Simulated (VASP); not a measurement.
CuCl: equation of state with PBE

Crystal: CuCl.

```xyz
2
Lattice="1.9172 1.1069 3.0686 -1.9172 1.1069 3.0686 0.0000 -2.2137 3.0686" Properties=species:S:1:pos:R:3 pbc="T T T"
Cu    0.0000    0.0000    9.0887
Cl    0.0000    0.0000    2.2619
```

The cell is a database's computed one.

| Item | Value |
| --- | --- |
| Program | VASP 6.6.1 |
| Task | equation of state |
| Functional | PBE |
| Potentials or basis | VASP PAW PBE potentials, release 64 (Cu, Cl) |
| Cutoff | 520 eV |
| k mesh | 9 × 9 × 9 |
| Occupations | fermi-dirac, width 0.05 eV |
| Spin | no spin polarisation |

- Equilibrium volume: 20.01 Å³/atom
- Bulk modulus at fixed shape and positions: 49 GPa
- Pressure derivative of the bulk modulus: 5.1

Energy against volume, from the lowest point:
| volume (Å³/atom) | energy (meV/atom) |
| --- | --- |
| 18.363 | 24.57 |
| 18.754 | 13.69 |
| 19.144 | 6.21 |
| 19.535 | 1.76 |
| 19.926 | 0.00 |
| 20.316 | 0.62 |
| 20.707 | 3.34 |

All runs of the series together: 5.1 min on 1 thread of Intel(R) Xeon(R) Platinum 8559C (Emerald Rapids), on a shared host.

Caveat: the cell was scaled at fixed shape and fractional positions, which overstates the stiffness of a crystal with free parameters, most of all of layers and chains; the run has no spin polarisation.
